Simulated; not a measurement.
**Equation of state of TbS under PBEsol**

The structure is cubic, space group Fm-3m (No. 225). The conventional cell has a = 5.516 Å, b = 5.516 Å, c = 5.516 Å, α = 90.00°, β = 90.00°, γ = 90.00°. Tb (site symmetry m-3m) is surrounded by 6 S at 2.76 Å. S (site symmetry m-3m) is surrounded by 6 Tb at 2.76 Å.

The cell was scaled at fixed shape and fractions and run with an electronic-structure code, all-electron LAPW, scalar-relativistic; PBEsol, k mesh 8 × 8 × 8 on the cell of 2 atoms, fermi-dirac occupations of 0.05 eV, collinear spin, ferromagnetic start, no spin-orbit coupling. Energies are those that the program minimises, any entropy of the smearing included. The magnetic state is the one that the start led to, which needn't be the lowest. Plain semilocal runs treat an open f shell poorly.

| V (Å³/atom) | energy over the lowest row (meV/atom) |
| --- | --- |
| 19.7202 | 11.89 |
| 20.1397 | ? |
| 20.5593 | 0.00 |
| 20.9789 | 1.17 |
| 21.3985 | 6.49 |
| 21.8181 | 15.50 |
| 22.2376 | 27.82 |

Q: Fit the third-order Birch-Murnaghan form, give V0, B0 and B′, and predict the energy left open.

A: With y = (V0/V)^(2/3), E = E0 + (9 V0 B0/16) [(y - 1)³ B′ + (y - 1)² (6 - 4y)]. Least squares through the rows shown give V0 = 20.6540 Å³/atom, E0 = -0.12 meV, B0 = 84.03 GPa (1 eV/Å³ = 160.218 GPa) and B′ = 4.29, with a largest miss of 0.01 meV. At V = 20.1397 the form with these constants gives 3.39 meV; the run gave 3.45 meV an atom.

Time and hardware: the PBEsol equation of state behind this (2 atoms in its input) took 15 min (wall time) on 2 threads of Intel Xeon Platinum 8259CL (Skylake/Cascade Lake). The host was shared, and the program was a development build.
